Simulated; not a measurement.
# AlCu₃ under pressure

All numbers below come from an electronic-structure code, DFT PBE, scalar-relativistic, plane waves, PAW. Settings: 420 eV cutoff, 12×12×12 k-mesh, Gaussian smearing of 0.10 eV, no spin polarisation.

Reference structure (relaxed):

```yaml
crystal:
  lattice:
    - [0.00000, 2.92719, 2.92719]
    - [2.92719, 0.00000, 2.92719]
    - [2.92719, 2.92719, 0.00000]
  atoms:
    - { symbol: Al, position: [0.00000, 0.00000, 0.00000] }
    - { symbol: Cu, position: [0.50000, 0.50000, 0.50000] }
    - { symbol: Cu, position: [0.25000, 0.25000, 0.25000] }
    - { symbol: Cu, position: [0.75000, 0.75000, 0.75000] }
```

Cell and atoms are relaxed at each pressure within the symmetry of the start, at zero temperature, so transitions that lower the symmetry aren't seen. The k-mesh given is that at zero pressure and may differ at others. a, b and c are the lengths of the cell vectors above.

```csv
P (GPa),V (Å³/atom),V/V0,a (Å),b (Å),c (Å)
-2,12.74,1.016,4.161,4.161,4.161
0,12.54,1.000,4.140,4.140,4.140
2,12.36,0.985,4.120,4.120,4.120
5,12.11,0.966,4.092,4.092,4.092
10,11.75,0.937,4.051,4.051,4.051
20,11.18,0.891,3.984,3.984,3.984
40,10.35,0.826,3.883,3.883,3.883
```

What bulk modulus and pressure derivative fit these points?

A third-order Birch–Murnaghan fit gives B0 = 133 GPa and B0' = 4.7.

Cost: 7 of the runs behind this (inputs of 4 atoms) took 19 to 33 s of wall time each (median 26 s), on one thread of Arm Neoverse V2 or Intel Xeon 6975P-C (Granite Rapids). Among them: PBE cell relaxation, 19 s. The hosts were shared, so the times are rough. The program was a development build.
